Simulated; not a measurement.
A run of the program:

input.yaml

```yaml
crystal:
  lattice:
    - [3.858, 0.0, 0.0]
    - [0.0, 3.858, 0.0]
    - [0.0, 0.0, 7.911]
  atoms:
    - { symbol: Br, position: [0.5, 0.0, 0.33] }
    - { symbol: Br, position: [0.0, 0.5, 0.67] }
    - { symbol: Ca, position: [0.5, 0.0, 0.86] }
    - { symbol: Ca, position: [0.0, 0.5, 0.14] }
    - { symbol: H, position: [0.5, 0.5, 0.0] }
    - { symbol: H, position: [0.0, 0.0, 0.0] }
kpoints:
  mp_grid: { grid: [7, 7, 4] }
  band_path:
    path:
      - [0.0, 0.0, 0.0]
      - [0.0, 0.5, 0.0]
      - [0.5, 0.5, 0.0]
      - [0.0, 0.0, 0.0]
      - [0.0, 0.0, 0.5]
      - [0.0, 0.5, 0.5]
      - [0.5, 0.5, 0.5]
      - [0.0, 0.0, 0.5]
    npoints: 10
scf:
  occupations: { method: fermi_dirac, width: 0.05 }
hamiltonian:
  xc: r2scan
  pseudopotentials: { kind: all_electron, lapw: { basis_error: 0.002 } }
output:
  forces: true
  stress: true
  eigenvalues: true
```

Potentials or basis: all-electron LAPW, scalar-relativistic.

Run with:

```sh
$ dft run input.yaml --threads 4 --pin off --max-ram 12288MiB --backend cpu --events-out ev --progress --plain --runs-dir out
```

Hardware: 4 threads of Intel(R) Xeon(R) 6975P-C (Granite Rapids), with other jobs on the host.

Q: How long does it take, and how much memory?

A: It took 8.7 s on 4 threads of Intel(R) Xeon(R) 6975P-C (Granite Rapids) (shared host), peak memory 0.55 GiB. Counts: scf iterations 9, plane waves 633, k points 30, bands 44.
